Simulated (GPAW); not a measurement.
# GaP (I-4m2) in GPAW: relaxation of the atoms with PBE

Aim: the relaxation of the atoms of GaP with PBE.

Program: GPAW 26.7.0. These are calculated values, not measurements. Logs are shortened: lines on timing, memory, paths and dates and some standing lists are left out, and cuts for length are marked. The log counts tension as positive stress, the text compression.

## Step 1: The cell of the first run

It takes space group I-4m2 (No. 119, tetragonal). Conventional cell: a = 3.854 Å, b = 3.854 Å, c = 5.232 Å, α = 90.00°, β = 90.00°, γ = 90.00°. Ga (site symmetry -4m2) is surrounded by 4 P at 2.33 Å. P (site symmetry -4m2) has 4 Ga at 2.33 Å as nearest neighbours.

## Step 2: Relaxation of the atoms, PBE (strain = -0.04)

File run.py:

```python
from ase import Atoms
from ase.io import write
from ase.optimize import BFGS
from gpaw import GPAW, PW

atoms = Atoms(['Ga', 'P'],
              cell=[[0.0, 2.72525, 2.72525],
                    [2.61624, 0.0, 2.72525],
                    [2.61624, 2.72525, 0.0]],
              scaled_positions=[[0.0, 0.0, 0.0],
                                [0.75, 0.75, 0.75]],
              pbc=True)

calc = GPAW(mode=PW(600),
            xc='PBE',
            kpts={'size': (8, 8, 8), 'gamma': True},
            occupations={'name': 'fermi-dirac', 'width': 0.05},
            nbands=11,
            convergence={'density': 1e-05, 'forces': 0.0001},
            maxiter=150,
            txt='gpaw.txt')
atoms.calc = calc
opt = BFGS(atoms, trajectory='relax.traj', logfile='-')
done = opt.run(fmax=0.02, steps=60)
calc.write('gs.gpw')
write('result.traj', atoms)
print('Converged:', done)
print('Cell:', atoms.cell.cellpar().round(4))
print('Volume:', round(atoms.get_volume(), 4))
print(atoms.get_scaled_positions().round(5))
```

Potentials or basis: GPAW PAW data sets (gpaw-data 1.2.1), pw.

Run with:

```console
$ OMP_NUM_THREADS=1 python run.py
```

gpaw.txt:

```text
__  _  _
 | _ |_)|_||  |
 |__||  | ||/\| - 26.7.0

Input parameters:
  mode=PW(ecut=600.0),
  convergence={'density': 1e-05, 'forces': 0.0001},
  kpts=MonkhorstPack(size=(8, 8, 8), gamma=True),
  maxiter=150,
  nbands=11,
  occupations=Occupations(name='fermi-dirac', width=0.05),
  xc=XC(name='PBE')

Diagonalizing LCAO Hamiltonian
Converting LCAO to pw mode

                   P

       Ga

Atoms  # Å, Bohr magnetons
|   | symbol |        x |        y |        z |    initial magnetic moments |
|---|--------|----------|----------|----------|-----------------------------|
| 0 |     Ga | 0.000000 | 0.000000 | 0.000000 | ( 0.0000,  0.0000,  0.0000) |
| 1 |      P | 3.924360 | 4.087875 | 4.087875 | ( 0.0000,  0.0000,  0.0000) |

Unit cell  # Å
| periodic |        x |        y |        z |  lengths |    angles |
|----------|----------|----------|----------|----------|-----------|
|      yes | 0.000000 | 2.725250 | 2.725250 | 3.854086 | 61.340698 |
|      yes | 2.616240 | 0.000000 | 2.725250 | 3.777790 | 59.329651 |
|      yes | 2.616240 | 2.725250 | 0.000000 | 3.777790 | 59.329651 |

Number of symmetries: 8
Symmetry operations  # r_c * U_cc + t_c -> r_c
|   | kind |            matrix            |
|---|------|------------------------------|
| 0 |  E   |  1, 0, 0,  0, 1, 0,  0, 0, 1 |
| 1 |  σ   |  1, 0, 0,  0, 0, 1,  0, 1, 0 |
| 2 |  C2  |  0, 1,-1,  1, 0,-1,  0, 0,-1 |
| 3 |  S4  |  0, 1,-1,  0, 0,-1,  1, 0,-1 |
| 4 |  S4  |  0,-1, 1,  1,-1, 0,  0,-1, 0 |
| 5 |  C2  |  0,-1, 1,  0,-1, 0,  1,-1, 0 |
| 6 |  σ   | -1, 0, 0, -1, 1, 0, -1, 0, 1 |
| 7 |  C2  | -1, 0, 0, -1, 0, 1, -1, 1, 0 |

BZ-sampling:
  Number of BZ points: 512
  Number of IBZ points: 59

  Monkhorst-Pack size: [8, 8, 8]
  Monkhorst-Pack shift: [0.0625, 0.0625, 0.0625]

K-points  # in reciprocal-cell coordinates
|     |                                coordinates |     weight |
|-----|--------------------------------------------|------------|
|   0 | (  0.00000000,   0.00000000,   0.00000000) | 0.00195312 |
|   1 | (  0.00000000,   0.12500000,   0.12500000) | 0.00390625 |
|   2 | (  0.00000000,   0.25000000,   0.25000000) | 0.00390625 |
|   3 | (  0.00000000,   0.37500000,   0.37500000) | 0.00390625 |
|   4 | (  0.00000000,   0.50000000,   0.50000000) | 0.00195312 |
|   5 | (  0.12500000,   0.12500000,   0.00000000) | 0.00781250 |
|   6 | (  0.12500000,   0.12500000,   0.12500000) | 0.01562500 |
|   7 | (  0.12500000,   0.25000000,   0.12500000) | 0.01562500 |
|   8 | (  0.12500000,   0.25000000,   0.25000000) | 0.01562500 |
|   9 | (  0.12500000,   0.37500000,   0.25000000) | 0.01562500 |
| ... |                                            |            |
|  58 | (  0.50000000,   0.50000000,   0.50000000) | 0.00781250 |

Plane wave coefficients: 1323
Cutoff: 600.0 eV

Spin-components: 1 (collinear spins)
Bands:           11
Projectors:      10
Spin-degeneracy: 2
Datatype:        complex128

Parallelization:
  kpt:    1
  domain: 1
  band:   1

Density:
  Valence electrons: 8.0
  Components: 1
  Grid points: [24 24 24]
  Charge: 0.0  # |e|

Potential:
  Grid points: [24 24 24]

species:
  Ga:
    name:    Gallium
    Z:       31.0
    valence: 3
    core:    28
    charge:  0.0  # [|e|]
    compensation charges:
      type: gauss
      rc: 0.37  # [Å]
      lmax: 2
    cutoffs:
      filter: 2.06  # [Å]
      core: 4.17  # [Å]
    projectors
    | kind |    occ | energy [eV] | rcut [Å] |
    |------|--------|-------------|----------|
    |   4s |  2.000 |      -8.945 |    1.164 |
    |   4p |  1.000 |      -2.580 |    1.164 |
    |    s |        |      18.266 |    1.164 |
    |    p |        |      24.631 |    1.164 |
    |    d |        |       0.000 |    1.164 |

    Using partial waves for Ga as LCAO basis

  P:
    name:    Phosphorus
    Z:       15.0
    valence: 5
    core:    10
    charge:  0.0  # [|e|]
    compensation charges:
      type: gauss
      rc: 0.30  # [Å]
      lmax: 2
    cutoffs:
      filter: 1.69  # [Å]
      core: 1.81  # [Å]
    projectors
    | kind |    occ | energy [eV] | rcut [Å] |
    |------|--------|-------------|----------|
    |   3s |  2.000 |     -13.968 |    0.953 |
    |   3p |  3.000 |      -5.506 |    0.953 |
    |    s |        |      13.244 |    0.953 |
    |    p |        |      21.705 |    0.953 |
    |    d |        |       0.000 |    0.953 |

    Using partial waves for P as LCAO basis

Reference energy: -62187.585188  # eV

eigensolver:
  PPCG
  Converge bands: occupied
  niter=2

density mixing:
  MSR1-Mixer
  Pratt-step length: 0.05
  Maximum mixing coefficient: 0.75
  Old densities: 10
  SVD Regularization: 0.005
  Good broyden scale: 1.0
  Trust region scale: 1.0
  Backstep threshold: 4.0
  History deletion threshold: 6.0
  Fourier metric: weight=20.0, sigma=0.015

occupation numbers:
  Fermi-Dirac:
    width: 0.0500  # eV

poisson solver:
  ecut: 4800.0  # eV

xc functional:
  name: PBE with 2 nearest neighbor stencil

convergence criteria:
- Maximum integral of absolute [dens]ity change: 1e-05 electrons / valence electron
- Maximum change in the atomic [forces] across last 2 cycles: 0.0001 eV/Ang OR
Maximum error relative to the maximum force is below inf
- Maximum [total energy] change in last 3 cyles: 0.0005 eV / valence electron
- Maximum integral of absolute [eigenst]ate change: 4e-08 eV^2 / valence electron
maximum number of iterations: 150

SCF iterations
|iter     | |      energy | eigst |  dens |force |
|---------|-|-------------|-------|-------|------|
|iter:   1| |   -9.150341 | -0.25 |       |      |
|iter:   2| |   -9.115424 | -2.34 | -0.83 |      |
|iter:   3| |   -8.959392 | -1.85 | -0.87 |      |
|iter:   4| |   -8.960736 | -3.39 | -1.52 |      |
|iter:   5| |   -8.961103c| -4.32 | -2.04 |      |
|iter:   6| |   -8.961139c| -5.59 | -2.78 |      |
|iter:   7| |   -8.961139c| -7.17 | -3.74 |      |
|iter:   8| |   -8.961139c| -7.52c| -4.28 |      |
|iter:   9| |   -8.961139c| -8.63c| -5.34c|      |
|iter:  10| |   -8.961139c| -9.19c| -5.93c|-16.65c|

Converged in 10 steps
Energy contributions relative to reference atoms: (reference = -62187.585188)

Energy contributions:
  Kinetic:          30.079214
  Coulomb:         -26.141327
  Zero:              0.015618
  External:          0.000000
  Xc:              -12.914645
  Entropy:          -0.000000
  Spinorbit:         0.000000
  ----------------------------
  Free energy:      -8.961139
  Extrapolated:     -8.961139

dipole moment: (-10.306240, -10.735666, -10.735666)  # |e|*Ang

Fermi level: 6.123
Eigenvalues  # (at kpt = [0.000, 0.000, 0.000])
| band index |      eig [eV] | occ [0-2] |
|------------|---------------|-----------|
|          0 |        -7.379 |     2.000 |
|          1 |         5.320 |     2.000 |
|          2 |         5.320 |     2.000 |
|          3 |         5.541 |     2.000 |
|          4 |         7.623 |     0.000 |
|          5 |         9.272 |     0.000 |
|          6 |         9.356 |     0.000 |
|          7 |         9.356 |     0.000 |
|          8 |        14.449 |     0.000 |
|          9 |        14.787 |     0.000 |
|         10 |        15.479 |     0.000 |

Gap: 1.207 eV
Transition (v -> c):
  (s=0, k=0, n=3, [0.00, 0.00, 0.00]) -> (s=0, k=3, n=4, [0.00, 0.38, 0.38])
Direct/indirect transitions are different
Direct gap: 2.082 eV
Transition at: (s=0, k=0, n=3, [0.00, 0.00, 0.00])

Forces  # eV/Ang
|       x |       y |       z |
|---------|---------|---------|
| 0.00000 | 0.00000 | 0.00000 |  # Ga   0
| 0.00000 | 0.00000 | 0.00000 |  # P    1

# Writing to gs.gpw (mode='')
```

Wall time 14 s (1 thread of Arm Neoverse V2, shared host); peak memory 0.16 GiB.

What came out:

* Free energy: -8.9611 eV
* Band gap on the k mesh: 1.21 eV, indirect (least direct gap 2.08 eV)

Final structure:
```
Ga P
1.0
     0.00000    2.72525    2.72525
     2.61624    0.00000    2.72525
     2.61624    2.72525    0.00000
Ga P
1 1
Direct
  0.00000 0.00000 0.00000
  0.75000 0.75000 0.75000
```

Caveat: the density grid can change from cell to cell, which puts small steps into energies and stress; the relaxation stopped at its first step, so nothing moved; the real-space grid changes only in steps as the cell moves.
